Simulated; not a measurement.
# Li (Lithium): a relaxation

Wanted: a converged relaxation for Li (Lithium), and a check of what comes out.

Program: an electronic-structure code. Level of theory: DFT, PBEsol, PAW with the program's default frozen-core files, scalar-relativistic; relaxation of cell and atoms. These are calculated values, not measurements.

## (1) The structure to begin with

Symmetry: Im-3m, No. 229, cubic system. Conventional cell: a = 3.509 Å, b = 3.509 Å, c = 3.509 Å, α = 90.00°, β = 90.00°, γ = 90.00°. Around Li (site symmetry m-3m) lie 8 Li at 3.04 Å.

Structure file:

```
CELL_PARAMETERS angstrom
-1.75465 1.75465 1.75465
1.75465 -1.75465 1.75465
1.75465 1.75465 -1.75465
ATOMIC_POSITIONS crystal
Li 0.00000 0.00000 0.00000
```

## (2) The calculation

input.yaml

```yaml
crystal:
  lattice:
    - [-1.75465, 1.75465, 1.75465]
    - [1.75465, -1.75465, 1.75465]
    - [1.75465, 1.75465, -1.75465]
  atoms:
    - { symbol: Li, position: [0.0, 0.0, 0.0] }
kpoints:
  mp_grid: { grid: [20, 20, 20] }
scf:
  occupations: { method: fermi_dirac, width: 0.1 }
  max_iter: 80
hamiltonian:
  xc: pbesol
  pseudopotentials: { kind: paw }
relax:
  f_tol: 0.002
  max_steps: 80
  cell: {}
output:
  forces: true
  stress: true
basis:
  ecutwfc: "120 eV"
```

Started as:

```
> dft run input.yaml --threads 2 --pin off --max-ram 5120MiB --backend cpu --events-out ev --progress --plain --runs-dir out
```

Q: Will this input give a usable result? If not, why, and what should change?

The program finished normally, with warnings (cutoff below recommended). Its log warns: «basis.ecutwfc = 120 eV is below the records' recommended 420 eV ...»

The suspect setting: basis.ecutwfc is 120 eV. The cutoff lies far under what these potentials need. The potentials' recommended cutoff is 420 eV.

Run again and compare: delete basis.ecutwfc (the default then holds).

Run times: of two timed runs behind this, the shorter took 3.8 s of wall time and the longer 6.2 s, on 2 threads of Intel Xeon Platinum 8488C (Sapphire Rapids). Among them: PBEsol relaxation, 3.8 s. The hosts were shared, so the times are rough. The program was a development build.
